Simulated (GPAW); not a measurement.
# TlS in GPAW: convergence with plane-wave cutoff (eV)

TlS:

```
Tl S
1.0
     3.59564    0.00000    0.00000
     0.00000    3.59564    0.00000
     0.00000    0.00000    3.59564
Tl S
1 1
Direct
  0.50000 0.50000 0.50000
  0.00000 0.00000 0.00000
```

The cell comes from a database or a generator and needn't be the stable form of this composition.

* Program: GPAW 26.7.0
* Task: convergence study
* Functional: LDA
* Potentials or basis: the program's PAW data sets (release 1.2.1) made for this functional
* Cutoff: 200 eV
* Basis: pw
* k mesh: 7 × 7 × 7
* Occupations: fermi-dirac, width 0.05 eV
* Spin: no spin polarisation

These are the settings of the first run; the series varies plane-wave cutoff (eV), with any setting tied to it.

Hardware: 1 thread of Arm Neoverse V1, on a shared host.

Problem. The values tried are 200, 250, 300, 350, 400, 500, 600, 800, 1000, loosest first. From which on does the pressure stay within 0.1 GPa of the tightest run that finished?

Solution. From 600 on.

```
plane-wave cutoff (eV)  energy less the tightest run, at zero smearing (meV/atom)  pressure (GPa)  SCF cycles  CPU time (s)  peak memory (GiB)
                   200                                                     625.12          -12.26           9           3.3               0.12
                   250                                                     522.53           -7.28           8           3.7               0.12
                   300                                                     370.42          -10.79           9           4.3               0.12
                   350                                                     190.11          -10.37           9           4.4               0.13
                   400                                                      78.19           -8.35           9           6.8               0.13
                   500                                                      10.05           -5.88           9           6.4               0.14
                   600                                                       4.21           -5.54           9           9.8               0.15
                   800                                                       1.20           -5.54           9            12               0.16
                  1000                                                       0.00           -5.51           9            17               0.18
```

Not settled before the last step: the energy (to 1 meV/atom). The tightest run that finished is the yardstick and may itself not be fully converged.

The run has no spin-orbit coupling, so splittings on Tl are missing.
